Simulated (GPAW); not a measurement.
Runs of GPAW 26.7.0 on SnTe. It takes space group Fm-3m (No. 225, cubic). The conventional cell has a = 6.302 Å, b = 6.302 Å, c = 6.302 Å, α = 90.00°, β = 90.00°, γ = 90.00°. Around Te (site symmetry m-3m) lie 6 Sn at 3.15 Å. Sn (site symmetry m-3m) has 6 Te at 3.15 Å as nearest neighbours. 

```tsv
task	level	potentials or basis	cell	k mesh	band path	band points	eigensolver	optimizer	fmax	pressure (GPa)
band structure	revPBE	the program's PAW data sets (release 1.2.1) made for this functional, pw	as given	7 × 7 × 7	GXWKGLUWLK,UX	100	-	-	-	3.0
band structure	BLYP	PAW data sets generated in the run's folder for this functional, pw	as given	7 × 7 × 7	GXWKGLUWLK,UX	80	davidson	-	-	5.8
relaxation of cell and atoms	RPBE+D3(BJ)	the program's PAW data sets (release 1.2.1) made for this functional, pw	relaxed	7 × 7 × 7	-	-	-	BFGS	0.02 eV/Å	0.0
relaxation of cell and atoms	PBEsol	PAW data sets generated in the run's folder for this functional, pw	relaxed to 1 GPa	7 × 7 × 7	-	-	-	BFGS	0.02 eV/Å	1.1
band structure	RPBE	the program's PAW data sets (release 1.2.1) made for this functional, pw	as given	7 × 7 × 7	GXWKGLUWLK,UX	60	-	-	-	(a)
relaxation of cell and atoms	BLYP+D4	PAW data sets generated in the run's folder for this functional, pw	relaxed to 2 GPa	7 × 7 × 7	-	-	davidson	BFGS	0.02 eV/Å	2.0
relaxation of cell and atoms	RPBE+D4	the program's PAW data sets (release 1.2.1) made for this functional, pw	relaxed to 1 GPa	7 × 7 × 7	-	-	-	BFGS	0.05 eV/Å	1.1
```

Alike in all rows: no spin polarisation; cutoff (eV) 600; smearing fermi-dirac 0.05 eV.

Estimate the missing entries.

(a) 3.4.

Caveats: the real-space grid changes only in steps as the cell moves (some runs).

Runs at the PBE level aren't shown here.

Wall-clock times with 2 atoms in the input: PBEsol cell relaxation, 51 s; RPBE band structure, 67 s; RPBE+D3(BJ) cell relaxation, 72 s; BLYP band structure, 82 s; BLYP+D4 cell relaxation, 83 s; RPBE+D4 cell relaxation, 84 s; revPBE band structure, 98 s. They ran on one thread of Arm Neoverse V1. This isn't a like-for-like benchmark. The hosts were shared, so the times are rough.
